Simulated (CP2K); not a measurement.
CoO:

```
Co O
1.0
     3.01440    0.00000    0.00000
     1.50720    2.61054    0.00000
     1.50720    0.87018    2.46124
Co O
1 1
Direct
  0.00000 0.00000 0.00000
  0.50000 0.50000 0.50000
```

Base run:

```yaml
Program: CP2K 2026.2
Functional: PBE
Potentials_or_basis: POTENTIAL_UZH Co GTH-SCAN-q17, O GTH-SCAN-q6; DZVP-MOLOPT-SR-GTH basis
Density_cutoff: 8163 eV
k_mesh: 11 × 11 × 11
Occupations: fermi-dirac, width 0.05 eV
Spin: collinear spin, ferromagnetic start
Starting_moments: "[2.0, 0.0] μB"
```

Its results: pressure -0.6 GPa; site moments Co +2.66; O +0.33 μB.

Question: The run is repeated on the same cell with these changes: potentials or basis from POTENTIAL_UZH Co GTH-SCAN-q17, O GTH-SCAN-q6; DZVP-MOLOPT-SR-GTH basis to GTH_POTENTIALS Co GTH-BLYP-q17, O GTH-BLYP-q6; DZVP-MOLOPT-SR-GTH basis; potentials from Co GTH-SCAN-q17 of POTENTIAL_UZH, O GTH-SCAN-q6 of POTENTIAL_UZH to Co GTH-BLYP-q17 of GTH_POTENTIALS, O GTH-BLYP-q6 of GTH_POTENTIALS. What comes out?

Answer: Pressure -1.5 GPa; site moments Co +2.66; O +0.32 μB.

Caveats: the potentials were made for another functional, which shifts forces and pressure; the basis of atomic orbitals isn't converged, which shifts pressures, moduli and gaps; a cell with one magnetic atom can't hold antiferromagnetic order, which such compounds often take.

Two timed runs behind this (PBE band structure; inputs of 2 atoms) needed 2.3 min of wall time each, on one thread of Arm Neoverse V2. Launch command: `OMP_NUM_THREADS=1 cp2k.psmp -i coo_bands.inp -o coo_bands.out`. The hosts were shared with other jobs, which can slow a run.
